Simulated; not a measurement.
**A film clamped to a substrate in MgSe**

Computed with DFT PBEsol, scalar-relativistic, plane waves, PAW. Cutoff 420 eV, Γ-centred 8×8×8 k-points, Gaussian smearing of 0.05 eV. No spin polarisation. Energies are free energies at this smearing, counted from the undisturbed cell; pressure is positive in compression.

Reference structure (as given, not relaxed at this level; it stands at 0.0 GPa; this zinc-blende form isn't the usual structure):

```xyz
2
Lattice="0.0000 2.9689 2.9689 2.9689 0.0000 2.9689 2.9689 2.9689 0.0000" Properties=species:S:1:pos:R:3 pbc="T T T"
Mg    0.0000    0.0000    0.0000
Se    1.4845    1.4845    1.4845
```

The cell (2 atoms, V0 = 52.34 Å³) is strained by p along both x and y and by q along z, fractional coordinates fixed. τp = (1/V0) ∂E/∂p = (σxx + σyy)(1 + p)(1 + q) and τq = (1/V0) ∂E/∂q = σzz(1 + p)², with tension positive.

| p | q | ΔE (meV/atom) | τp (GPa) | τq (GPa) |
| --- | --- | --- | --- | --- |
| 0.000 | 0.000 | 0.00 | 0.04 | 0.02 |
| -0.025 | 0.000 | 10.63 | -5.37 | -2.25 |
| 0.025 | 0.000 | 9.93 | 4.71 | 1.95 |
| 0.000 | -0.025 | 2.94 | -2.17 | -1.46 |
| 0.000 | 0.025 | 3.04 | 2.02 | 1.46 |

Q: Get the second derivatives of the energy density.

A: Central differences give A = ∂τp/∂p = 202 GPa (C11 + C22 + 2 C12), C = ∂τq/∂q = 59 GPa (C33) and the cross term B = ∂τq/∂p = 84 GPa (C13 + C23); ∂τp/∂q = 84 GPa must equal B, and any difference shows higher-order terms. The ions are clamped. In a cubic crystal C11 = C = 59, C12 = B/2 = 42 GPa and A should be 2(C11 + C12) = 201 GPa; the bulk modulus is (C11 + 2 C12)/3 = 48 GPa.

Q: A film of this crystal grows with z along the normal on a substrate that imposes p. How does its thickness respond, and what does the misfit cost?

A: Count p and q from the stress-free cell. A free surface needs τq = 0, so q = −(B/C) p = -1.44 p. The energy density left is (A − B²/C) p²/2 = M p², with the biaxial modulus M = 40 GPa; a misfit of 1 % costs 0.66 meV/atom, against 1.65 meV/atom if the thickness were held.

Time and hardware: 25 of the runs behind this (PBEsol single point; inputs of 2 atoms) took 1.5 to 3.4 s of wall time each (median 2.8 s), on one thread (processor not recorded). The program was a development build.
